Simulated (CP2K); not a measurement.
**HgS: equation of state with LDA**

The system is HgS.

```
Hg S
1.0
     3.94674    0.00000    0.00000
     1.97337    3.41798    0.00000
     1.97337    1.13933    3.22250
Hg S
1 1
Direct
  0.00000 0.00000 0.00000
  0.50000 0.50000 0.50000
```

Measurements of this composition are mostly on another form, of space group No. 152.

```yaml
Program: CP2K 2026.2
Task: equation of state
Functional: LDA
Potentials_or_basis: GTH_POTENTIALS Hg GTH-PADE-q12, S GTH-PADE-q6; TZVP-MOLOPT-PBE-GTH basis
Density_cutoff: 6123 eV
k_mesh: 8 × 8 × 8
Occupations: fermi-dirac, width 0.1 eV
Spin: no spin polarisation
SCF_solver: diagonalisation with k points
Quickstep_method: GPW
EPS_DEFAULT: 1.0E-9
EPS_SCF: 1.0E-6
MAX_SCF: 100
SCF_GUESS: ATOMIC
k_points_reduced_by_the_point_group: yes
Mesh_centred_on_Gamma: yes
CHOLESKY: OFF
EPS_EIGVAL: 1.0E-7
MIXING_METHOD: BROYDEN_MIXING
MIXING_ALPHA: 0.4
NBUFFER: 8
NGRIDS: 5
Basis_sets: Hg TZVP-MOLOPT-PBE-GTH-q12, S TZVP-MOLOPT-PBE-GTH-q6
Potentials: Hg GTH-PADE-q12 of GTH_POTENTIALS, S GTH-PADE-q6 of GTH_POTENTIALS
ADDED_MOS: "[10]"
REL_CUTOFF_Ry: 60 Ry
MIXING_BETA_1/bohr: 1.5 1/bohr
CUTOFF_of_the_grids: 450 Ry
```

```
Equilibrium volume : 19.78 Å³/atom (rough: see the caveat)
Bulk modulus       : 92 GPa (rough)
```

Energy against volume, from the lowest point:
```tsv
volume (Å³/atom)	energy (meV/atom)
20.431	0.00
20.866	9.61
21.301	23.13
21.736	40.05
22.170	59.95
22.605	82.42
23.040	107.13
```

All runs of the series together: 3.6 min on 1 thread of Intel(R) Xeon(R) Platinum 8488C (Sapphire Rapids), on a shared host.

Caveat: the minimum lies near or beyond the end of the volumes run; the basis of atomic orbitals isn't converged, which shifts pressures, moduli and gaps. Spin-orbit coupling is left out, which matters for the levels of Hg.
